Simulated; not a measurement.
**Property card for ScGa3**

The calculation used an electronic-structure code, DFT PBE, scalar-relativistic, plane waves, PAW.

Plane waves to 420 eV, a k mesh through Γ of 10×10×10 on the computed 4-atom cell and Gaussian smearing (0.10 eV); no spin polarisation.

The structure is relaxed at this level of theory with its symmetry kept. Whether it is the stable form of this composition wasn't checked.

Symmetry: Pm-3m, No. 221, cubic system. Conventional cell: a = 4.120 Å, b = 4.120 Å, c = 4.120 Å, α = 90.00°, β = 90.00°, γ = 90.00°. Sc (site symmetry m-3m) has 12 Ga at 2.91 Å as nearest neighbours. Around Ga (site symmetry 4/mmm) lie 4 Sc at 2.91 Å and 8 Ga at 2.91 Å.

```json
{
  "Volume per atom": "17.49 Å³",
  "Formation energy from the elements' standard states (uncorrected)": "-0.495 eV/atom",
  "Kohn–Sham band gap": "none (metal)",
  "Density of states at the Fermi level": "2.03 states/eV per cell",
  "Löwdin character within 0.5 eV of the Fermi level": "Ga 4p 43 %, Sc 3d 36 %, Ga 4s 17 %",
  "Bulk modulus": "73 GPa",
  "Its pressure derivative": "4.6",
  "Bader charges (e)": "Sc (1 in the cell) 1.31, Ga (3 in the cell) -0.44"
}
```

Cost: 9 runs of about 1.4 core-minutes in all, on Intel Xeon Platinum 8375C (Ice Lake) (shared hosts).